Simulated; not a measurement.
Crystal: NaYbSe2.

```xyz
4
Lattice="2.0284 1.1711 6.9240 -2.0284 1.1711 6.9240 0.0000 -2.3422 6.9240" Properties=species:S:1:pos:R:3 pbc="T T T"
Yb    0.0000    0.0000   10.3860
Se    0.0000    0.0000   15.7373
Se    0.0000    0.0000    5.0347
Na    0.0000    0.0000    0.0000
```

| Quantity | Value |
| --- | --- |
| Program | unnamed code |
| Task | relaxation of cell and atoms |
| Functional | PBEsol |
| Dispersion | D4 |
| Potentials or basis | built-in PAW |
| Cutoff | 420 eV (not typed: the program's choice for these potentials) |
| k mesh | 8 × 8 × 8 |
| Occupations | fermi-dirac, width 0.05 eV |
| Spin | collinear spin, ferromagnetic start |
| Starting moments | [1.0, 0.0, 0.0, 0.0] μB |

At the start: volume 24.67 Å³/atom.

Q: Where does the relaxation end?

A: It ends after 5 steps and the volume is 23.86 Å³/atom (-3.3 %); space group R-3m (No. 166, to 0.05 Å); moment 0.54 μB per cell.

The path:
| step | energy change (eV) | largest force (eV/Å) | volume (Å³) |
| --- | --- | --- | --- |
| 1 | 0.0000 | 0.0465 | 98.69 |
| 2 | -0.0122 | 0.0861 | 95.72 |
| 3 | -0.0134 | 0.0428 | 95.38 |
| 4 | -0.0138 | 0.0023 | 95.45 |
| 5 | -0.0136 | 0.0023 | 95.45 |

Final structure:
```yaml
crystal:
  lattice:
    - [2.01167, 1.16144, 6.80861]
    - [-2.01167, 1.16144, 6.80861]
    - [0.00000, -2.32288, 6.80861]
  atoms:
    - { symbol: Yb, position: [0.50000, 0.50000, 0.50000] }
    - { symbol: Se, position: [0.75614, 0.75614, 0.75614] }
    - { symbol: Se, position: [0.24386, 0.24386, 0.24386] }
    - { symbol: Na, position: [0.00000, 0.00000, 0.00000] }
```

Caveat: the plane-wave basis is chosen anew once the cell has moved, so the energies of steps on either side of that aren't comparable; without U or exact exchange the f levels are misplaced, which can close gaps and shift moments and volumes; the PAW data sets come from PBE, with cores solved anew for the run's functional, which leaves a small shift of forces and pressure.

The PBEsol+D4 cell relaxation behind this (4 atoms in its input) needed 47 s of wall time on 2 threads of Intel Xeon 6975P-C (Granite Rapids), with a peak memory of 0.71 GiB. Launch command: `dft run input.yaml --threads 2 --pin off --max-ram 5632MiB --backend cpu --events-out ev --progress --plain --runs-dir out`. The host was shared, and the program was a development build.
